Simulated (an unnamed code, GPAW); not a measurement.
## A script for BaCd₂P₂ (GLLB-SC)

These are simulated results from GPAW 26.7.0, not measurements. The cell began as a database structure and was relaxed with r2SCAN in plane waves (unnamed code). It may be hypothetical. All runs are without spin polarisation.

It is trigonal, P-3m1 (No. 164); a = 4.424 Å, c = 7.597 Å in the conventional setting, 25.76 Å³ an atom. Ba has 6 P at 3.26 Å; Cd has 4 P at 2.67–2.76 Å; P has 4 Cd at 2.67–2.76 Å and 3 Ba at 3.26 Å.

GLLB-SC is a model potential. Its fundamental gap is the Kohn-Sham gap plus a derivative discontinuity, which the script evaluates at the band edges among the listed k points. Its total energy isn't variational and serves nothing here.

run.py reads:

```python
import json
from ase import Atoms
from gpaw import GPAW, PW, FermiDirac

atoms = Atoms(['Ba', 'Cd', 'Cd', 'P', 'P'],
              cell=[[4.42421647, 0.0, 0.0], [-2.21210823, 3.83148385, 0.0], [0.0, 0.0, 7.59715337]],
              scaled_positions=[[0.0, 0.0, 0.0], [0.666666667, 0.333333333, 0.369465413], [0.333333333, 0.666666667, 0.630534587], [0.666666667, 0.333333333, 0.732538623], [0.333333333, 0.666666667, 0.267461377]],
              pbc=True)
calc = GPAW(mode=PW(400), xc='GLLBSC', kpts={'size': (6, 6, 2), 'gamma': True},
            occupations=FermiDirac(0.02), maxiter=100, legacy_gpaw=True, txt='gpaw.txt')
atoms.calc = calc
res = {'energy': atoms.get_potential_energy(force_consistent=True)}
res['electrons'] = calc.get_number_of_electrons()
res['k'] = calc.get_ibz_k_points().tolist()
res['levels'] = [calc.get_eigenvalues(kpt=i).tolist() for i in range(len(res['k']))]
points = [[0.0, 0.0, 0.0], [0.5, 0.0, 0.0], [0.333333, 0.333333, 0.0], [0.0, 0.0, 0.5], [0.5, 0.0, 0.5], [0.333333, 0.333333, 0.5]]
bands = calc.fixed_density(kpts=points, symmetry='off', nbands=round(res['electrons']) // 2 + 6, convergence={'bands': -2}, txt='bands.txt')
res['points'] = [bands.get_eigenvalues(kpt=i).tolist() for i in range(len(points))]
homo, lumo = bands.get_homo_lumo()
potential = calc.hamiltonian.xc.response.calculate_discontinuity_potential(homo, lumo)
res['discontinuity'] = bands.hamiltonian.xc.response.calculate_discontinuity(potential)
json.dump(res, open('results.json', 'w'))
print('free energy (eV):', round(res['energy'], 5))
```

Command: `python run.py`.

The log gpaw.txt, trimmed of paths, versions and times, then the last line on the terminal. An iter line gives the energy in eV and the logarithms of the changes of orbitals (plane waves alone) and density (c: converged):

```
___ ___ ___ _ _ _
 |   |   |_  | | | |

 | | | | | . | | | |

 |__ |  _|___|_____|  26.7.0
 |___|_|

Input parameters:
  kpts: {gamma: True,
         size: (6, 6, 2)}
  maxiter: 100
  mode: {ecut: 400.0,
         name: pw}
  occupations: {fixmagmom: False,
                name: fermi-dirac,
                width: 0.02}
  xc: GLLBSC

System changes: positions, numbers, cell, pbc, initial_charges, initial_magmoms

Initialize ...

species:
  Ba:
    name:    Barium
    Z:       56.0
    valence: 10
    core:    46
    charge:  0.0  # [|e|]
    compensation charges:
      type: gauss
      rc: 0.37  # [Å]
      lmax: 2
    cutoffs:
      filter: 2.06  # [Å]
      core: 2.33  # [Å]
    projectors
    | kind |    occ | energy [eV] | rcut [Å] |

    |------|--------|-------------|----------|

    |   5s |  2.000 |     -33.195 |    1.164 |

    |   6s |  2.000 |      -4.543 |    1.164 |

    |   5p |  6.000 |     -18.426 |    1.164 |

    |    p |        |       0.000 |    1.164 |

    |    d |        |       0.000 |    1.164 |

    |    d |        |      27.211 |    1.164 |

    Using partial waves for Ba as LCAO basis

  Cd:
    name:    Cadmium
    Z:       48.0
    valence: 12
    core:    36
    charge:  0.0  # [|e|]
    compensation charges:
      type: gauss
      rc: 0.38  # [Å]
      lmax: 2
    cutoffs:
      filter: 2.12  # [Å]
      core: 2.62  # [Å]
    projectors
    | kind |    occ | energy [eV] | rcut [Å] |

    |------|--------|-------------|----------|

    |   5s |  2.000 |      -8.047 |    1.191 |

    |   5p |  0.000 |      -3.235 |    1.228 |

    |   4d | 10.000 |     -14.478 |    1.164 |

    |    s |        |      19.165 |    1.191 |

    |    p |        |      23.976 |    1.228 |

    |    d |        |      12.733 |    1.164 |

    Using partial waves for Cd as LCAO basis

  P:
    name:    Phosphorus
    Z:       15.0
    valence: 5
    core:    10
    charge:  0.0  # [|e|]
    compensation charges:
      type: gauss
      rc: 0.30  # [Å]
      lmax: 2
    cutoffs:
      filter: 1.69  # [Å]
      core: 1.81  # [Å]
    projectors
    | kind |    occ | energy [eV] | rcut [Å] |

    |------|--------|-------------|----------|

    |   3s |  2.000 |     -16.108 |    0.953 |

    |   3p |  3.000 |      -7.835 |    0.953 |

    |    s |        |      11.103 |    0.953 |

    |    p |        |      19.376 |    0.953 |

    |    d |        |       0.000 |    0.953 |

    Using partial waves for P as LCAO basis

Reference energy: -543967.573577  # eV

Spin-paired calculation

Convergence criteria:
 Maximum [total energy] change in last 3 cyles: 0.0005 eV / valence electron
 Maximum integral of absolute [dens]ity change: 0.0001 electrons / valence electron
 Maximum integral of absolute [eigenst]ate change: 4e-08 eV^2 / valence electron
 Maximum number of scf [iter]ations: 100
 (Square brackets indicate name in SCF output, whereas a 'c' in
 the SCF output indicates the quantity has converged.)

Symmetries present (total): 2

  ( 1  0  0)  (-1  0  0)
  ( 0  1  0)  ( 0 -1  0)
  ( 0  0  1)  ( 0  0 -1)

72 k-points: 6 x 6 x 2 Monkhorst-Pack grid + [1/12,1/12,1/4]
40 k-points in the irreducible part of the Brillouin zone
       k-points in crystal coordinates                weights
   0:     0.00000000    0.00000000    0.00000000          1/72
   1:     0.00000000    0.00000000    0.50000000          1/72
   2:     0.00000000    0.16666667    0.00000000          2/72
   3:     0.00000000    0.16666667    0.50000000          2/72
   4:     0.00000000    0.33333333    0.00000000          2/72
   5:     0.00000000    0.33333333    0.50000000          2/72
   6:     0.00000000    0.50000000    0.00000000          1/72
   7:     0.00000000    0.50000000    0.50000000          1/72
   8:     0.16666667   -0.33333333    0.00000000          2/72
   9:     0.16666667   -0.33333333    0.50000000          2/72
          ...
  39:     0.50000000    0.50000000    0.50000000          1/72

Wave functions: Plane wave expansion
  Cutoff energy: 400.000 eV
  Number of coefficients (min, max): 2323, 2361
  Pulay-stress correction: 0.000000 eV/Ang^3 (de/decut=0.000000)
  Using FFTW library
  ScaLapack parameters: grid=1x1, blocksize=None
  Wavefunction extrapolation:
    Improved wavefunction reuse through dual PAW basis

Occupation numbers: Fermi-Dirac:
  width: 0.0200  # eV

Eigensolver
   Davidson(niter=2)

Densities:
  Coarse grid: 21*21*36 grid
  Fine grid: 42*42*72 grid
  Total Charge: 0.000000

Density mixing:
  Method: separate
  Backend: msr1
  Linear mixing parameter: 0.05
  old densities: 10
  Width of damping distribution: 1.1
  Damping of long wavelength oscillations: 20

Hamiltonian:
  XC and Coulomb potentials evaluated on a 42*42*72 grid
  Using the GLLBSC Exchange-Correlation functional
  External potential:
    NoExternalPotential

XC parameters: GLLBSC functional being used consists of
  -----------------------------------------------------------------------
  | Weight | Module     | Description                                   |

  -----------------------------------------------------------------------
  |  1.000 | SCREENING  | GGA_X_PBE_SOL with 2 nearest neighbor stencil |

  |  1.000 | RESPONSE   | eps=0.0500 eV                                 |

  |  1.000 | XC         | GGA_C_PBE_SOL with 2 nearest neighbor stencil |

  -----------------------------------------------------------------------

Total number of cores used: 1

Number of atoms: 5
Number of atomic orbitals: 31
Number of bands in calculation: 31
Number of valence electrons: 44
Bands to converge: occupied

... initialized

Initializing position-dependent things.

Density initialized from atomic densities
Creating initial wave functions:
  31 bands from LCAO basis set
Positions:
   0 Ba     0.000000    0.000000    0.000000    ( 0.0000,  0.0000,  0.0000)
   1 Cd     2.212108    1.277161    2.806885    ( 0.0000,  0.0000,  0.0000)
   2 Cd     0.000000    2.554323    4.790268    ( 0.0000,  0.0000,  0.0000)
   3 P      2.212108    1.277161    5.565208    ( 0.0000,  0.0000,  0.0000)
   4 P      0.000000    2.554323    2.031945    ( 0.0000,  0.0000,  0.0000)

Unit cell:
           periodic     x           y           z      points  spacing
  1. axis:    yes    4.424216    0.000000    0.000000    21     0.1825
  2. axis:    yes   -2.212108    3.831484    0.000000    21     0.1825
  3. axis:    yes    0.000000    0.000000    7.597153    36     0.2110

  Lengths:   4.424216   4.424216   7.597153
  Angles:   90.000000  90.000000 120.000000

Effective grid spacing dv^(1/3) = 0.2009

iter:   1   -21.734750
iter:   2   -20.866429   -0.85  -1.08
iter:   3   -41.216352   +0.18  -1.06
iter:   4   -20.568574   +0.04  -0.98
iter:   5   -19.539395   -1.42  -1.03
iter:   6   -19.213836   -2.28  -1.23
iter:   7   -18.984683   -2.20  -1.35
iter:   8   -19.010859   -2.54  -1.69
iter:   9   -19.015466   -3.55  -2.25
iter:  10   -19.034585   -3.61  -2.47
iter:  11   -19.034009c  -4.68  -3.20
iter:  12   -19.016647c  -4.82  -3.12
iter:  13   -19.020419c  -5.54  -3.29
iter:  14   -19.020281c  -6.61  -3.81
iter:  15   -19.019654c  -7.33  -4.35c
iter:  16   -19.019669c  -8.15c -4.83c

Converged after 16 iterations.

Energy contributions relative to reference atoms: (reference = -543967.573577)

Kinetic:       +102.510847
Potential:      -90.180530
External:        +0.000000
XC:             -31.614825
Entropy (-ST):   -0.000000
Local:           +0.264839
SIC:             +0.000000
--------------------------
Free energy:    -19.019669
Extrapolated:   -19.019669

GLLBSC response reference energy: 5.61804 eV (from HOMO)

Showing only first 2 kpts
 Kpt  Band  Eigenvalues  Occupancy
  0    20      5.61820    2.00000
  0    21      5.61820    2.00000
  0    22      6.69728    0.00000
  0    23      6.77422    0.00000

  1    20      5.02066    2.00000
  1    21      5.02066    2.00000
  1    22      6.58654    0.00000
  1    23      7.74490    0.00000

Fermi level: 6.19459

Gap: 0.968 eV
Transition (v -> c):
  (s=0, k=0, n=21, [0.00, 0.00, 0.00]) -> (s=0, k=1, n=22, [0.00, 0.00, 0.50])
Direct/indirect transitions are different
Direct gap: 1.079 eV
Transition at: (s=0, k=0, n=21, [0.00, 0.00, 0.00])

free energy (eV): -19.01967
```

The gap in the log is over the mesh alone; results.json adds the listed points. GLLB-SC gives a gap of 1.38 eV (0.968 eV Kohn-Sham over the listed points plus 0.413 eV discontinuity). On the same cell, plane-wave PBE (unnamed code, 6×6×4 k points and the special points) gives a gap of 0.77 eV and r2SCAN a gap of 1.12 eV; on shared hosts these took about 7.3 and 15 core-seconds on the 5-atom cell. Spin-orbit coupling, left out in all these runs, can cut or reorder the gap by tenths of an eV, up to about 1 eV with Pb or Bi.

Spin-orbit coupling is left out.
